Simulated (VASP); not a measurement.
# Settings for CdTe: energy and pressure at two fixed cells

CdTe, R3m (no. 160), 2 atoms in the cell. LDA (Wigner); PAW potentials Te, Cd (LDA set). VASP 6.6.1.

Wanted: energy difference within 1 meV/atom; pressure within 0.1 GPa; forces within 0.005 eV/Å; gap on the mesh within 0.01 eV.

Second cell: the displaced cell, volume scaled by 1.03.

The series start from ENCUT (eV): 520; k mesh: 6 x 6 x 6; PREC and ADDGRID: Accurate; LASPH: yes; EDIFF (eV): 1e-7; ALGO and mixing: Normal; LREAL: no; GGA_COMPAT: no. Each series keeps the choices made before it, and each single choice may use up half of a tolerance. Times cover all steps of a run.

## ENCUT (eV)

| ENCUT (eV) | Energy difference (meV/atom) | Pressure (GPa) | Forces, largest deviation (eV/Å) | Gap on the mesh (eV) |
|---|---|---|---|---|
| 300 | -5.7 | 1.60 | 0.0001 | 0.558 |
| 350 | -5.6 | 1.32 | 0.0001 | 0.560 |
| 400 | -5.8 | 1.31 | 0.0001 | 0.562 |
| 450 | -5.6 | 1.53 | 0.0000 | 0.563 |
| 520 | -5.7 | 1.63 | 0.0000 | 0.563 |
| 600 | -5.6 | 1.59 | 0.0001 | 0.563 |
| 700 | -5.7 | 1.62 | 0.0000 | 0.563 |
| 800 (reference) | -5.7 | 1.63 | 0.0000 | 0.563 |

Chosen: 520, the loosest value from which every tighter one stays within half of the tolerance.

## k mesh

| k mesh | Energy difference (meV/atom) | Pressure (GPa) | Forces, largest deviation (eV/Å) | Gap on the mesh (eV) |
|---|---|---|---|---|
| 4 x 4 x 4 | -7.1 | 1.88 | 0.0004 | 0.546 |
| 6 x 6 x 6 | -5.7 | 1.63 | 0.0001 | 0.563 |
| 8 x 8 x 8 (reference) | -5.5 | 1.61 | 0.0000 | 0.566 |

Chosen: 6 x 6 x 6.

## PREC and ADDGRID

| PREC and ADDGRID | Energy difference (meV/atom) | Pressure (GPa) | Forces, largest deviation (eV/Å) | Gap on the mesh (eV) |
|---|---|---|---|---|
| Low | -5.6 | 1.62 | 0.0035 | 0.563 |
| Normal | -5.7 | 1.63 | 0.0000 | 0.563 |
| Accurate | -5.7 | 1.63 | 0.0000 | 0.563 |
| Accurate, ADDGRID (reference) | -5.7 | 1.63 | 0.0000 | 0.563 |

Chosen: Normal.

## LASPH

| LASPH | Energy difference (meV/atom) | Pressure (GPa) | Forces, largest deviation (eV/Å) | Gap on the mesh (eV) | Time (s) |
|---|---|---|---|---|---|
| no | -5.7 | 1.63 | 0.0000 | 0.563 | 13 |
| yes (reference) | -5.7 | 1.63 | 0.0000 | 0.563 | 13 |

Chosen: no.

## EDIFF (eV)

| EDIFF (eV) | Energy difference (meV/atom) | Pressure (GPa) | Forces, largest deviation (eV/Å) | Gap on the mesh (eV) | Time (s) |
|---|---|---|---|---|---|
| 0.0001 | -5.7 | 1.67 | 0.0000 | 0.563 | 12 |
| 1e-5 | -5.7 | 1.67 | 0.0000 | 0.564 | 12 |
| 1e-6 | -5.7 | 1.63 | 0.0000 | 0.563 | 12 |
| 1e-7 | -5.7 | 1.63 | 0.0000 | 0.563 | 13 |
| 1e-8 (reference) | -5.7 | 1.63 | 0.0000 | 0.563 | 15 |

Chosen: 0.0001.

## ALGO and mixing

| ALGO and mixing | Energy difference (meV/atom) | Pressure (GPa) | Forces, largest deviation (eV/Å) | Gap on the mesh (eV) | Time (s) |
|---|---|---|---|---|---|
| Normal | -5.7 | 1.67 | 0.0000 | 0.563 | 12 |
| Fast | -5.7 | 1.72 | 0.0013 | 0.561 | 9.8 |
| All | -5.7 | 1.64 | 0.0002 | 0.564 | 12 |
| Damped, TIME 0.4 | -5.7 | 1.53 | 0.0005 | 0.563 | 14 |

Chosen: Normal; no other choice that stays within half of the tolerance saves 30 % of the time.

All of these runs have EDIFF = 0.0001, as chosen above, so part of the differences may be unfinished self-consistency or another electronic state.

## LREAL

| LREAL | Energy difference (meV/atom) | Pressure (GPa) | Forces, largest deviation (eV/Å) | Gap on the mesh (eV) | Time (s) |
|---|---|---|---|---|---|
| no | -5.7 | 1.67 | 0.0000 | 0.563 | 12 |
| Auto | -5.8 | 1.71 | 0.0004 | 0.562 | 15 |

Chosen: no.

## GGA_COMPAT

| GGA_COMPAT | Energy difference (meV/atom) | Pressure (GPa) | Forces, largest deviation (eV/Å) | Gap on the mesh (eV) | Time (s) |
|---|---|---|---|---|---|
| no | -5.7 | 1.67 | 0.0000 | 0.563 | 12 |
| yes | -5.7 | 1.67 | 0.0000 | 0.563 | 9.7 |

Chosen: no.

## All choices together

| Input | Energy difference (meV/atom) | Pressure (GPa) | Forces, largest deviation (eV/Å) | Gap on the mesh (eV) |
|---|---|---|---|---|
| program defaults, coarse mesh (naive) | -12.7 | 1.78 | 0.0026 | 0.505 |
| chosen settings | -5.7 | 1.67 | 0.0000 | 0.563 |
| reference settings throughout | -5.5 | 1.61 | 0.0000 | 0.566 |

The tolerance is met.

Values of the reference run: Forces: 0.1328, 0.1328, 0.1328, -0.1328, -0.1328, -0.1328 eV/Å.

## The input

INCAR:
```
SYSTEM = CdTe
ALGO = Normal ; EDIFF = 1E-4
ENCUT = 520 ; GGA = WI
GGA_COMPAT = .False. ; ISIF = 2
ISMEAR = 0 ; KPAR = 2
LASPH = .False. ; LCHARG = .False.
LREAL = .False. ; LWAVE = .False.
NBANDS = 16 ; NELM = 150
PREC = Normal ; SIGMA = 0.02
```

KPOINTS:
```
Automatic mesh
0
Gamma
  6 6 6
  0 0 0
```

POSCAR.step1:
```
CdTe
1.0
    0.0000000000      3.2367347371      3.2367347371
    3.2367347371      0.0000000000      3.2367347371
    3.2367347371      3.2367347371      0.0000000000
Te Cd
1 1
Direct
    0.7500000000      0.7500000000      0.7500000000
    0.0045035100      0.0045035100      0.0045035100
```

POSCAR.step2:
```
CdTe
1.0
    0.0000000000      3.2050000000      3.2050000000
    3.2050000000      0.0000000000      3.2050000000
    3.2050000000      3.2050000000      0.0000000000
Te Cd
1 1
Direct
    0.7500000000      0.7500000000      0.7500000000
    0.0045035100      0.0045035100      0.0045035100
```

Commands (each step's output is kept before the next begins):
```
cat potpaw_LDA.64/Te/POTCAR potpaw_LDA.64/Cd/POTCAR > POTCAR
cp POSCAR.step1 POSCAR
mpirun -np 2 vasp_std > vasp.out
rm WAVECAR CHG
cp POSCAR.step2 POSCAR
mpirun -np 2 vasp_std > vasp.out
```

Limits: Spin-orbit coupling is left out, and with elements this heavy it changes the gap; one atom is displaced by 0.05 Å on purpose; pressure, forces and gap belong to that cell (POSCAR.step2), and the energy difference is that of POSCAR.step1 less this one; the gap is that of the mesh's own k points, so odd and even meshes can disagree; with a threshold this loose another algorithm can end at slightly other values.

The chosen input took VASP 6.6.1 12 s on 2 cores (Intel Xeon Platinum 8488C (Sapphire Rapids)), a shared host.

## An input that fails: cutoff far too low

It runs to its end, but against the unchanged starting input it is off by 130.3 meV/atom in the energy difference, 203.99 GPa in the pressure, 0.0144 eV/Å in the forces, 0.227 eV in the gap on the mesh.

Changes against the starting input:
```
(all steps)
- ENCUT = 520
+ ENCUT = 150
```
